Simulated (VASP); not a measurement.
Runs of VASP 6.6.1 on HfS2. It takes space group P-3m1 (No. 164, trigonal). The conventional cell has a = 3.640 Å, b = 3.640 Å, c = 6.056 Å, α = 90.00°, β = 90.00°, γ = 120.00°. Hf (site symmetry -3m) is surrounded by 6 S at 2.54 Å. S (site symmetry 3m) is surrounded by 3 Hf at 2.54 Å. The cell is a database's computed one.

```csv
level,gap on the mesh (eV),pressure (GPa),relaxed volume (Å³/atom)
BEEF-vdW,1.36,0.0,24.16
vdW-DF-cx,0.92,0.0,21.73
optB88-vdW,(b),0.0,22.46
rev-vdW-DF2,0.96,0.0,(a)
optB86b-vdW,0.97,0.0,22.02
```

Alike in all rows: task relaxation of cell and atoms; potentials or basis VASP PAW PBE potentials, release 64 (Hf_pv, S); no spin polarisation; cell relaxed; k mesh 8 × 8 × 5; cutoff (eV) 600; smearing fermi-dirac 0.05 eV.

Fill in the values left out.

(a) 22.03; (b) 1.05.

Caveats: the PAW data sets were made with another functional, which shifts forces and pressure a little; spin-orbit coupling is left out, which moves the levels of the heavy elements; an odd mesh through Γ misses points on the zone boundary, where band edges often lie.

A k mesh can miss the band edges, and the runs leave out spin-orbit coupling on Hf.

Runs at the PBE level aren't shown here.

Wall-clock times with 3 atoms in the input: rev-vdW-DF2 cell relaxation, 7.4 min; optB88-vdW cell relaxation, 9.9 min; optB86b-vdW cell relaxation, 10 min; BEEF-vdW cell relaxation, 13 min; vdW-DF-cx cell relaxation, 13 min. They ran on one MPI rank of Intel Xeon 6975P-C (Granite Rapids). Each time covers all that its run computed. The hosts were shared with other jobs, which can slow a run.
